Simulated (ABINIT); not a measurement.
A run of ABINIT 10.8.3 (patched build) is set up as follows.

The input run.abi:

```
# Datasets: ground state, then fixed potential
ndtset 2

# Pseudopotentials
pp_dirpath "./"
pseudos "As.GGA_PBE-JTH.xml, Al.GGA_PBE-JTH.xml"

# Structure
acell 7.5641769609 7.5641769609 7.5641769609
rprim
     0.0000000000     0.7071067812     0.7071067812
     0.7071067812     0.0000000000     0.7071067812
     0.7071067812     0.7071067812     0.0000000000
ntypat 2
znucl 33 13
natom 2
typat 1 2
xred
     0.7500000000     0.7500000000     0.7500000000
     0.0000000000     0.0000000000     0.0000000000

# Plane-wave basis
ecut 20.0
pawecutdg 40.0

# Exchange and correlation
ixc -150130

# Bands and occupations
occopt 3
tsmear 0.05 eV

# SCF cycle
nstep 100

# Output
iomode 3
prtwf 0
prteig 0
prtebands 0
enunit 2
prtden1 1

# Dataset 1
kptopt1 1
ngkpt1 8 8 8
nshiftk1 1
shiftk1 0.0 0.0 0.0
nband1 13
tolvrs1 1.0e-9

# Dataset 2: bands along G-X-W-K-G-L-U-W-L-K
iscf2 -2
getden2 1
nband2 17
nbdbuf2 2
tolwfr2 1.0e-12
kptopt2 -9
ndivsm2 8
prteig2 1
prtvol2 -3
kptbounds2
     0.0000000000     0.0000000000     0.0000000000
     0.5000000000     0.0000000000     0.5000000000
     0.5000000000     0.2500000000     0.7500000000
     0.3750000000     0.3750000000     0.7500000000
     0.0000000000     0.0000000000     0.0000000000
     0.5000000000     0.5000000000     0.5000000000
     0.6250000000     0.2500000000     0.6250000000
     0.5000000000     0.2500000000     0.7500000000
     0.5000000000     0.5000000000     0.5000000000
     0.3750000000     0.3750000000     0.7500000000
```

Potentials or basis: JTH PAW PBE v2.0.

Command:

```sh
$ abinit run.abi > log 2>&1
```

Question: What does it give for the band gap on the k mesh?

Answer: 1.24 eV, indirect (least direct gap 1.94 eV).

Question: What does it give for the pressure?

Answer: 0.2 GPa.

Question: Predict the band gap along the path.

Answer: 1.24 eV, indirect (least direct gap 1.94 eV).

Levels at the corners of the path, in eV from the valence-band top:
```
point  band 7  band 8  band 9  band 10  band 11  band 12
    Γ    0.00    0.00    0.00     1.94     4.23     4.23
    X   -5.46   -2.20   -2.20     1.24     2.18    10.24
    W   -5.10   -3.25   -2.89     4.17     5.60     5.61
    K   -5.19   -3.49   -1.83     2.08     4.87     8.10
    Γ    0.00    0.00    0.00     1.94     4.23     4.23
    L   -5.63   -0.83   -0.83     2.05     4.59     4.59
    U   -5.19   -3.49   -1.83     2.08     4.87     8.10
    W   -5.10   -3.25   -2.89     4.17     5.60     5.61
    L   -5.63   -0.83   -0.83     2.05     4.59     4.59
    K   -5.19   -3.49   -1.83     2.08     4.87     8.10
```

Caveat: the PAW data sets were made with another functional, which shifts forces and pressure a little.

The SOGGA band structure behind this (2 atoms in its input) needed 43 s on one thread of AMD EPYC 9R45 (Zen 5). The host was shared, so the time is rough.
